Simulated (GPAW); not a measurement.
# CeO2 (Fm-3m) in GPAW: equation of state with r2SCAN

Aim: the equation of state of CeO2 with r2SCAN.

Program: GPAW 26.7.0. These are calculated values, not measurements. Logs are shortened: lines on timing, memory, paths and dates and some standing lists are left out, and cuts for length are marked. The log counts tension as positive stress, the text compression.

### 1 The crystal as given

Symmetry: Fm-3m, No. 225, cubic system. Conventional cell: a = 5.407 Å, b = 5.407 Å, c = 5.407 Å, α = 90.00°, β = 90.00°, γ = 90.00°. Ce (site symmetry m-3m) is surrounded by 8 O at 2.34 Å. Around O (site symmetry -43m) lie 4 Ce at 2.34 Å.

### 2 Equation of state, r2SCAN, collinear spin, ferromagnetic start

The input, run.py:

```python
from ase import Atoms
from ase.eos import EquationOfState
from ase.io import Trajectory
from ase.units import GPa
from ase.parallel import parprint
from gpaw import GPAW, PW

atoms = Atoms(['Ce', 'O', 'O'],
              cell=[[0.0, 2.70365, 2.70365],
                    [2.70365, 0.0, 2.70365],
                    [2.70365, 2.70365, 0.0]],
              scaled_positions=[[0.0, 0.0, 0.0],
                                [0.75, 0.75, 0.75],
                                [0.25, 0.25, 0.25]],
              pbc=True)
atoms.set_initial_magnetic_moments([1.0, 0.0, 0.0])

traj = Trajectory('eos.traj', 'w')
volumes, energies = [], []
for x in [0.94, 0.96, 0.98, 1.0, 1.02, 1.04, 1.06]:
    a = atoms.copy()
    a.set_cell(atoms.cell * x**(1 / 3), scale_atoms=True)
    calc = GPAW(mode=PW(800),
                xc='MGGA_X_R2SCAN+MGGA_C_R2SCAN',
                kpts={'size': (7, 7, 7), 'gamma': True},
                occupations={'name': 'fermi-dirac', 'width': 0.05},
                nbands=26,
                convergence={'density': 1e-05, 'energy': 1e-05},
                maxiter=150,
                txt=f'eos-{x:.2f}.txt')
    a.calc = calc
    energies.append(a.get_potential_energy(force_consistent=True))
    volumes.append(a.get_volume())
    p = -a.get_stress()[:3].mean() / GPa
    calc.write(f'eos-{x:.2f}.gpw')
    traj.write(a)
    parprint(f'{x:.2f} {volumes[-1]:10.4f} A^3 {energies[-1]:14.6f} eV {p:9.3f} GPa', flush=True)

v0, e0, B = EquationOfState(volumes, energies, eos='birchmurnaghan').fit()
parprint(f'V0 = {v0:.4f} A^3, E0 = {e0:.6f} eV, B0 = {B / GPa:.2f} GPa')
```

Potentials or basis: GPAW PAW data sets (gpaw-data 1.2.1), pw.

Started as:

```bash
OMP_NUM_THREADS=1 mpirun -n 4 gpaw python run.py
```

The log of the run:

```text
__  _  _
 | _ |_)|_||  |
 |__||  | ||/\| - 26.7.0

Input parameters:
  mode=PW(ecut=800.0),
  convergence={'density': 1e-05, 'energy': 1e-05},
  kpts=MonkhorstPack(size=(7, 7, 7), gamma=True),
  maxiter=150,
  nbands=26,
  occupations=Occupations(name='fermi-dirac', width=0.05),
  xc=XC(name='MGGA_X_R2SCAN+MGGA_C_R2SCAN')

Diagonalizing LCAO Hamiltonian
Converting LCAO to pw mode

                    O

           O

       Ce

Atoms  # Å, Bohr magnetons
|   | symbol |        x |        y |        z |    initial magnetic moments |
|---|--------|----------|----------|----------|-----------------------------|
| 0 |     Ce | 0.000000 | 0.000000 | 0.000000 | ( 0.0000,  0.0000,  1.0000) |
| 1 |      O | 3.972687 | 3.972687 | 3.972687 | ( 0.0000,  0.0000,  0.0000) |
| 2 |      O | 1.324229 | 1.324229 | 1.324229 | ( 0.0000,  0.0000,  0.0000) |

Unit cell  # Å
| periodic |        x |        y |        z |  lengths |    angles |
|----------|----------|----------|----------|----------|-----------|
|      yes | 0.000000 | 2.648458 | 2.648458 | 3.745485 | 60.000000 |
|      yes | 2.648458 | 0.000000 | 2.648458 | 3.745485 | 60.000000 |
|      yes | 2.648458 | 2.648458 | 0.000000 | 3.745485 | 60.000000 |

Number of symmetries: 48
Symmetry operations  # r_c * U_cc + t_c -> r_c
|    | kind |            matrix            |
|----|------|------------------------------|
|  0 |  σ   |  1, 0, 0,  1, 0,-1,  1,-1, 0 |
|  1 |  C2  |  1, 0, 0,  1,-1, 0,  1, 0,-1 |
|  2 |  E   |  1, 0, 0,  0, 1, 0,  0, 0, 1 |
|  3 |  σ   |  1, 0, 0,  0, 0, 1,  0, 1, 0 |
|  4 |  C4  |  1, 0,-1,  1, 0, 0,  1,-1, 0 |
|  5 |  S6  |  1, 0,-1,  1,-1, 0,  1, 0, 0 |
|  6 |  σ   |  1, 0,-1,  0, 1,-1,  0, 0,-1 |
|  7 |  C3  |  1, 0,-1,  0, 0,-1,  0, 1,-1 |
|  8 |  S6  |  1,-1, 0,  1, 0, 0,  1, 0,-1 |
|  9 |  C4  |  1,-1, 0,  1, 0,-1,  1, 0, 0 |
| 10 |  C3  |  1,-1, 0,  0,-1, 1,  0,-1, 0 |
| 11 |  σ   |  1,-1, 0,  0,-1, 0,  0,-1, 1 |
| 12 |  σ   |  0, 1, 0,  1, 0, 0,  0, 0, 1 |
| 13 |  C4  |  0, 1, 0,  0, 1,-1, -1, 1, 0 |
| 14 |  C3  |  0, 1, 0,  0, 0, 1,  1, 0, 0 |
| 15 |  S6  |  0, 1, 0, -1, 1, 0,  0, 1,-1 |
| 16 |  C2  |  0, 1,-1,  1, 0,-1,  0, 0,-1 |
| 17 |  σ   |  0, 1,-1,  0, 1, 0, -1, 1, 0 |
| 18 |  S4  |  0, 1,-1,  0, 0,-1,  1, 0,-1 |
| 19 |  C4  |  0, 1,-1, -1, 1, 0,  0, 1, 0 |
| 20 |  C3  |  0, 0, 1,  1, 0, 0,  0, 1, 0 |
| 21 |  σ   |  0, 0, 1,  0, 1, 0,  1, 0, 0 |
| 22 |  S6  |  0, 0, 1,  0,-1, 1, -1, 0, 1 |
| 23 |  C4  |  0, 0, 1, -1, 0, 1,  0,-1, 1 |
| 24 |  S4  |  0, 0,-1,  1, 0,-1,  0, 1,-1 |
| 25 |  C3  |  0, 0,-1,  0, 1,-1,  1, 0,-1 |
| 26 |  C2  |  0, 0,-1,  0,-1, 0, -1, 0, 0 |
| 27 |  S6  |  0, 0,-1, -1, 0, 0,  0,-1, 0 |
| 28 |  S4  |  0,-1, 1,  1,-1, 0,  0,-1, 0 |
| 29 |  C4  |  0,-1, 1,  0, 0, 1, -1, 0, 1 |
| 30 |  C2  |  0,-1, 1,  0,-1, 0,  1,-1, 0 |
| 31 |  σ   |  0,-1, 1, -1, 0, 1,  0, 0, 1 |
| 32 |  C3  |  0,-1, 0,  1,-1, 0,  0,-1, 1 |
| 33 |  S6  |  0,-1, 0,  0, 0,-1, -1, 0, 0 |
| 34 |  S4  |  0,-1, 0,  0,-1, 1,  1,-1, 0 |
| 35 |  C2  |  0,-1, 0, -1, 0, 0,  0, 0,-1 |
| 36 |  C2  | -1, 1, 0,  0, 1, 0,  0, 1,-1 |
| 37 |  S6  | -1, 1, 0,  0, 1,-1,  0, 1, 0 |
| 38 |  S4  | -1, 1, 0, -1, 0, 1, -1, 0, 0 |
| 39 |  C3  | -1, 1, 0, -1, 0, 0, -1, 0, 1 |
| 40 |  S6  | -1, 0, 1,  0, 0, 1,  0,-1, 1 |
| 41 |  C2  | -1, 0, 1,  0,-1, 1,  0, 0, 1 |
| 42 |  C3  | -1, 0, 1, -1, 1, 0, -1, 0, 0 |
| 43 |  S4  | -1, 0, 1, -1, 0, 0, -1, 1, 0 |
| 44 |  C2  | -1, 0, 0,  0, 0,-1,  0,-1, 0 |
| 45 |  i   | -1, 0, 0,  0,-1, 0,  0, 0,-1 |
| 46 |  σ   | -1, 0, 0, -1, 1, 0, -1, 0, 1 |
| 47 |  C2  | -1, 0, 0, -1, 0, 1, -1, 1, 0 |

BZ-sampling:
  Number of BZ points: 343
  Number of IBZ points: 20

  Monkhorst-Pack size: [7, 7, 7]
  Monkhorst-Pack shift: [0, 0, 0]

K-points  # in reciprocal-cell coordinates
|     |                                coordinates |     weight |
|-----|--------------------------------------------|------------|
|   0 | (  0.00000000,   0.00000000,   0.00000000) | 0.00291545 |
|   1 | (  0.14285714,   0.14285714,   0.00000000) | 0.01749271 |
|   2 | (  0.14285714,   0.14285714,   0.14285714) | 0.02332362 |
|   3 | (  0.28571429,   0.14285714,   0.14285714) | 0.03498542 |
|   4 | (  0.28571429,   0.28571429,   0.00000000) | 0.01749271 |
|   5 | (  0.28571429,   0.28571429,   0.14285714) | 0.06997085 |
|   6 | (  0.28571429,   0.28571429,   0.28571429) | 0.02332362 |
|   7 | (  0.42857143,  -0.28571429,  -0.28571429) | 0.03498542 |
|   8 | (  0.42857143,   0.28571429,  -0.42857143) | 0.13994169 |
|   9 | (  0.42857143,   0.28571429,  -0.28571429) | 0.06997085 |
| ... |                                            |            |
|  19 | (  0.42857143,   0.42857143,   0.42857143) | 0.02332362 |

Plane wave coefficients: 1923
Cutoff: 800.0 eV

Spin-components: 2 (collinear spins)
Bands:           26
Projectors:      18
Spin-degeneracy: 1
Datatype:        complex128

Parallelization:
  kpt:    4
  domain: 1
  band:   1

Density:
  Valence electrons: 24.0
  Components: 2
  Grid points: [25 25 25]
  Charge: 0.0  # |e|

Potential:
  Grid points: [25 25 25]

species:
  Ce:
    name:    Cerium
    Z:       58.0
    valence: 12
    core:    46
    charge:  0.0  # [|e|]
    compensation charges:
      type: gauss
      rc: 0.35  # [Å]
      lmax: 2
    cutoffs:
      filter: 1.17  # [Å]
      core: 2.14  # [Å]
    projectors
    | kind |    occ | energy [eV] | rcut [Å] |
    |------|--------|-------------|----------|
    |   5s |  2.000 |     -40.589 |    1.164 |
    |   6s |  2.000 |      -3.745 |    1.164 |
    |   5p |  6.000 |     -23.225 |    1.164 |
    |   6p |  0.000 |      -1.348 |    1.164 |
    |   5d |  1.000 |      -3.058 |    1.164 |
    |   4f |  1.000 |      -5.376 |    1.164 |
    |    d |        |      24.153 |    1.164 |
    |    f |        |      21.835 |    1.164 |

    Using partial waves for Ce as LCAO basis

  O:
    name:    Oxygen
    Z:       8.0
    valence: 6
    core:    2
    charge:  0.0  # [|e|]
    compensation charges:
      type: gauss
      rc: 0.21  # [Å]
      lmax: 2
    cutoffs:
      filter: 1.17  # [Å]
      core: 0.83  # [Å]
    projectors
    | kind |    occ | energy [eV] | rcut [Å] |
    |------|--------|-------------|----------|
    |   2s |  2.000 |     -23.961 |    0.688 |
    |   2p |  4.000 |      -9.029 |    0.598 |
    |    s |        |       3.251 |    0.688 |
    |    p |        |      18.182 |    0.598 |
    |    d |        |       0.000 |    0.619 |

    Using partial waves for O as LCAO basis

Reference energy: -245186.027267  # eV

eigensolver:
  PPCG
  Converge bands: occupied
  niter=2

density mixing:
  MSR1-Mixer
  Pratt-step length: 0.05
  Maximum mixing coefficient: 0.75
  Old densities: 10
  SVD Regularization: 0.005
  Good broyden scale: 1.0
  Trust region scale: 1.0
  Backstep threshold: 4.0
  History deletion threshold: 6.0
  Fourier metric: weight=20.0, sigma=0.015

occupation numbers:
  Fermi-Dirac:
    width: 0.0500  # eV

poisson solver:
  ecut: 6400.0  # eV

xc functional:
  name: MGGA_X_R2SCAN+MGGA_C_R2SCAN with 2 nearest neighbor stencil

convergence criteria:
- Maximum integral of absolute [dens]ity change: 1e-05 electrons / valence electron
- Maximum [total energy] change in last 3 cyles: 1e-05 eV / valence electron
- Maximum integral of absolute [eigenst]ate change: 4e-08 eV^2 / valence electron
maximum number of iterations: 150

SCF iterations
|iter     | |      energy | eigst |  dens |  magmom |
|---------|-|-------------|-------|-------|---------|
|iter:   1| |  -55.333780 | -0.52 |       |  +0.9943|
|iter:   2| |  -44.249571 | -1.68 | -0.78 |  +0.9446|
|iter:   3| |  -43.209832 | -0.83 | -0.82 |  +0.4539|
|iter:   4| |  -43.245644 | -2.37 | -1.25 |  +0.2876|
|iter:   5| |  -43.303349 | -2.28 | -1.48 |  +0.0545|
|iter:   6| |  -43.272396 | -2.77 | -1.70 |  +0.0026|
|iter:   7| |  -43.273053 | -4.51 | -2.39 |  -0.0001|
|iter:   8| |  -43.273503 | -4.55 | -2.62 |  -0.0013|
|iter:   9| |  -43.273483 | -5.86 | -3.12 |  -0.0008|
|iter:  10| |  -43.273489c| -5.59 | -3.55 |  +0.0001|
|iter:  11| |  -43.273489c| -7.48c| -3.97 |  +0.0001|
|iter:  12| |  -43.273489c| -7.87c| -4.68 |  +0.0000|
|iter:  13| |  -43.273489c| -8.36c| -5.14c|  +0.0000|

Converged in 13 steps
Energy contributions relative to reference atoms: (reference = -245186.027267)

Energy contributions:
  Kinetic:         -21.034931
  Coulomb:          14.936866
  Zero:              1.363636
  External:          0.000000
  Xc:              -38.539059
  Entropy:          -0.000000
  Spinorbit:         0.000000
  ----------------------------
  Free energy:     -43.273489
  Extrapolated:    -43.273489

dipole moment: (-34.721694, -34.721694, -34.721694)  # |e|*Ang

Total magnetic moment: (0.000000, 0.000000, 0.000001)

Local magnetic moments
|        x |        y |         z |
|----------|----------|-----------|
| 0.000000 | 0.000000 |  0.000009 |  # Ce   0
| 0.000000 | 0.000000 | -0.000007 |  # O    1
| 0.000000 | 0.000000 | -0.000007 |  # O    2

Fermi level: 10.665
Eigenvalues  # (at kpt = [0.000, 0.000, 0.000])
| band index |      eig [eV] | occ [0-1] |      eig [eV] | occ [0-1] |
|------------|---------------|-----------|---------------|-----------|
|          0 |       -24.128 |     1.000 |       -24.128 |     1.000 |
|        ... |               |           |               |           |
|          4 |        -5.621 |     1.000 |        -5.621 |     1.000 |
|          5 |        -5.621 |     1.000 |        -5.621 |     1.000 |
|          6 |         5.028 |     1.000 |         5.028 |     1.000 |
|          7 |         5.028 |     1.000 |         5.028 |     1.000 |
|          8 |         5.028 |     1.000 |         5.028 |     1.000 |
|          9 |         8.693 |     1.000 |         8.692 |     1.000 |
[... 8 lines left out ...]
|         18 |        12.999 |     0.000 |        12.999 |     0.000 |
|         19 |        16.090 |     0.000 |        16.090 |     0.000 |
|        ... |               |           |               |           |
|         25 |        26.786 |     0.000 |        26.786 |     0.000 |

Gap: 2.493 eV
Transition (v -> c):
  (s=0, k=7, n=11, [0.43, -0.29, -0.29]) -> (s=0, k=13, n=12, [0.43, 0.43, -0.43])
Direct/indirect transitions are different
Direct gap: 2.550 eV
Transition at: (s=0, k=7, n=11, [0.43, -0.29, -0.29])

Stress tensor  # eV/Ang^3
|         x |         y |         z |
|-----------|-----------|-----------|
| -0.117320 |  0.000000 |  0.000000 |
|  0.000000 | -0.117320 |  0.000000 |
|  0.000000 |  0.000000 | -0.117320 |

# Writing to eos-0.94.gpw (mode='')
```

Run time: 3.3 min. Hardware: 4 MPI ranks of AMD EPYC 9R45 (Zen 5), shared host; peak memory 3.4 GiB.

Results:

```yaml
Equilibrium_volume: "13.45 Å³/atom (rough: see the caveat)"
Bulk_modulus: 191 GPa (rough)
```

Energy against volume, from the lowest point:
| volume (Å³/atom) | energy (meV/atom) |
| --- | --- |
| 12.385 | 58.46 |
| 12.648 | 31.87 |
| 12.912 | 13.75 |
| 13.175 | 3.36 |
| 13.439 | 0.00 |
| 13.702 | 2.66 |
| 13.966 | 10.94 |

Caveat: one-centre terms of the f shell are cut off; the magnetic or orbital state may not be the lowest; the PAW data sets were made with another functional, which shifts forces and pressure a little; spin-orbit coupling is left out, which moves the levels of the heavy elements; without U or exact exchange the f levels are misplaced, which can shift volumes. The state reached can hang on the start; a lower one may exist.
